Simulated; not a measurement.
# Gradients around a point defect in SiO2 with Ti replacing Si

Defect: Ti replacing Si, neutral cell, 36 atoms; a supercell of SiO2 (quartz type, P3_121) built from a computed structure from the Materials Project (it need not be an observed phase), with the ions relaxed around the defect (PBE).

```cif
data_TiSi11O24
_symmetry_space_group_name_H-M 'C2'
_symmetry_Int_Tables_number 5
_cell_length_a 10.8626
_cell_length_b 9.8299
_cell_length_c 10.0980
_cell_angle_alpha 90.000
_cell_angle_beta 122.538
_cell_angle_gamma 90.000
loop_
_atom_site_label
_atom_site_type_symbol
_atom_site_symmetry_multiplicity
_atom_site_Wyckoff_symbol
_atom_site_fract_x
_atom_site_fract_y
_atom_site_fract_z
Ti Ti 2 a 0.0000 0.2736 0.0000
Si2 Si 2 a 0.5000 0.2661 0.0000
Si3 Si 4 c 0.2466 0.0185 0.4950
Si5 Si 4 c 0.5474 0.1147 0.7644
Si6 Si 4 c 0.0499 0.1157 0.7608
Si7 Si 4 c 0.3131 0.3655 0.2854
Si8 Si 4 c 0.8007 0.3660 0.2666
O13 O 4 c 0.5736 0.1711 0.9287
O14 O 4 c 0.0897 0.1654 0.9325
O15 O 4 c 0.3395 0.4193 0.4510
O16 O 4 c 0.8253 0.4245 0.4291
O17 O 4 c 0.8619 0.3755 0.8421
O18 O 4 c 0.3735 0.3629 0.8652
O19 O 4 c 0.1269 0.1212 0.3611
O20 O 4 c 0.6281 0.1102 0.3626
O21 O 4 c 0.6251 0.2115 0.6982
O22 O 4 c 0.1290 0.2143 0.6986
O23 O 4 c 0.3945 0.4606 0.2241
O24 O 4 c 0.8818 0.4632 0.2052
```

One atom of each set is listed; the run and its k-mesh use a cell of 36 atoms with edges of 10.10, 10.10, 7.33 Å.

All values are calculated (DFT, PBE, plane waves and PAW, scalar-relativistic, 420 eV cutoff, Γ-centred 4×4×4 k-points, Fermi–Dirac smearing 0.01 eV), not measured.

C_Q = eQV_zz/h, which is 24.18 MHz for Q = 1 b and V_zz = 10²¹ V/m²; η = (V_xx − V_yy)/V_zz.

Moments used: Q(47Ti) = 302.0 mb; Q(17O) = -25.58 mb. A dash for C_Q marks nuclei without such a moment.

The last gradient column comes from a run on the pure host: its own cell of 9 atoms at the same lattice, PBE, 6×6×5 k-points, ions relaxed with PBE. Small differences can come from the two k-meshes.

Question: List the sites by distance from the defect with their parameters.

Answer: The run is not spin-polarised.

```json
{"site": "Ti", "atoms alike": "1", "distance (Å)": "0.00", "to the next image (Å)": "7.33", "V_zz (10²¹ V/m²)": "-1.19", "η": "0.51", "C_Q (MHz)": "-8.70", "V_zz (η) in the pure host": "Si 0.70 (0.50)"}
{"site": "O17", "atoms alike": "2", "distance (Å)": "1.80", "to the next image (Å)": "6.33", "V_zz (10²¹ V/m²)": "5.17", "η": "0.16", "C_Q (MHz)": "-3.20", "V_zz (η) in the pure host": "9.38 (0.24)"}
{"site": "O14", "atoms alike": "2", "distance (Å)": "1.80", "to the next image (Å)": "5.65", "V_zz (10²¹ V/m²)": "5.09", "η": "0.27", "C_Q (MHz)": "-3.15", "V_zz (η) in the pure host": "9.38 (0.24)"}
{"site": "Si6", "atoms alike": "2", "distance (Å)": "3.15", "to the next image (Å)": "5.32", "V_zz (10²¹ V/m²)": "-0.77", "η": "0.15", "C_Q (MHz)": "–", "V_zz (η) in the pure host": "0.70 (0.50)"}
{"site": "Si7", "atoms alike": "2", "distance (Å)": "3.19", "to the next image (Å)": "5.90", "V_zz (10²¹ V/m²)": "-0.93", "η": "0.57", "C_Q (MHz)": "–", "V_zz (η) in the pure host": "0.70 (0.50)"}
{"site": "O19", "atoms alike": "2", "distance (Å)": "3.47", "to the next image (Å)": "6.45", "V_zz (10²¹ V/m²)": "8.86", "η": "0.29", "C_Q (MHz)": "-5.48", "V_zz (η) in the pure host": "9.38 (0.24)"}
{"site": "Si3", "atoms alike": "2", "distance (Å)": "4.90", "to the next image (Å)": "4.93", "V_zz (10²¹ V/m²)": "-0.56", "η": "0.51", "C_Q (MHz)": "–", "V_zz (η) in the pure host": "0.70 (0.50)"}
{"site": "O16", "atoms alike": "2", "distance (Å)": "5.15", "to the next image (Å)": "5.22", "V_zz (10²¹ V/m²)": "9.25", "η": "0.27", "C_Q (MHz)": "-5.72", "V_zz (η) in the pure host": "9.38 (0.24)"}
```

The nearest sites are listed, then the nearest (where missing) and the farthest of each element: 8 of 19 sites, with |V_zz| up to 9.62 on the others.

Against the pure host, among the host's own atoms, the gradient tensor moves most on O17 at 1.80 Å, by 5.32 along its most changed direction (V_zz from 9.38 to 5.17); on O16, the farthest listed (5.15 Å), it moves by 0.32. On Si6, Si7 and Si3 the largest value lies along another axis than in the host, so the two V_zz can't be compared directly.

The impurity has 4 O at 1.80 Å.

The defect repeats with the cell of 36 atoms, so it feels its images. Si3 and O16 lie about as near to a second image as to the first, so V_zz and η there (zeros too) aren't those beside a lone defect. The relaxation keeps the site symmetry 2 of the start, so the impurity can move only along its axis; a start off the site could end lower.

The relaxation (5 steps) took 12 min of wall time (12 min of CPU time) and 1.7 GiB at its peak, on 1 thread of Intel Xeon Platinum 8488C (Sapphire Rapids) (x86_64; 64 cores open to the job, memory cap 3.0 GiB, no GPU), a shared host with a load of 0.6 a core.
